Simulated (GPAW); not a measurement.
Here is a GPAW 26.7.0 calculation.

Contents of run.py:

```python
from ase import Atoms
from ase.dft.bandgap import bandgap
from ase.io import write
from ase.units import GPa
from gpaw import GPAW, PW

atoms = Atoms(['Si', 'C'],
              cell=[[0.0, 2.179, 2.179],
                    [2.179, 0.0, 2.179],
                    [2.179, 2.179, 0.0]],
              scaled_positions=[[0.0, 0.0, 0.0],
                                [0.75, 0.75, 0.75]],
              pbc=True)

calc = GPAW(mode=PW(600),
            xc='PBE',
            kpts={'size': (8, 8, 8), 'gamma': True},
            occupations={'name': 'fermi-dirac', 'width': 0.05},
            nbands=11,
            maxiter=120,
            txt='gpaw.txt')
atoms.calc = calc
energy = atoms.get_potential_energy()
forces = atoms.get_forces()
stress = atoms.get_stress()
calc.write('gs.gpw')
write('result.traj', atoms)
print(f'Energy: {energy:.6f} eV')
print('Forces (eV/A):')
print(forces.round(4))
print('Stress (GPa):', (stress / GPa).round(3))
print('Fermi level:', round(calc.get_fermi_level(), 4), 'eV')
print(f'Gap: {bandgap(calc)[0]:.4f} eV, direct: {bandgap(calc, direct=True)[0]:.4f} eV')
```

Potentials or basis: GPAW PAW data sets (gpaw-data 1.2.1), pw.

Launch:

```console
$ OMP_NUM_THREADS=1 python run.py
```

Question: Estimate the band gap on the k mesh.

Answer: 1.35 eV, indirect (least direct gap 4.54 eV).

Question: Estimate the pressure.

Answer: 4.7 GPa.

Caveat: the cutoff is short for stress and forces, so pressures can be off by a GPa or more.

**What was measured.**

From “Insight into the structural, elastic and electronic properties of a new orthorhombic 6O-SiC polytype”, 2020, pmc:7200658, for a bulk crystal of SiC: band gap 2.4 eV (indirect).

Measured gap of SiC: 2.4 eV (indirect; quoted in “Insight into the structural, elastic and electronic properties of a new orthorhombic 6O-SiC polytype”, 2020, pmc:7200658). This calculation gives 1.35 eV (-1.05 eV). The value is that of PBE on a finite k mesh, which can miss the band edges, without temperature or zero-point motion. Semilocal functionals fall short of measured gaps as a rule.

Timing: a run of the PBE single point behind this (2 atoms in its input) needed 12 s of wall time on one thread of Intel Xeon at 2.7 GHz. The host was shared with other jobs, which can slow a run.
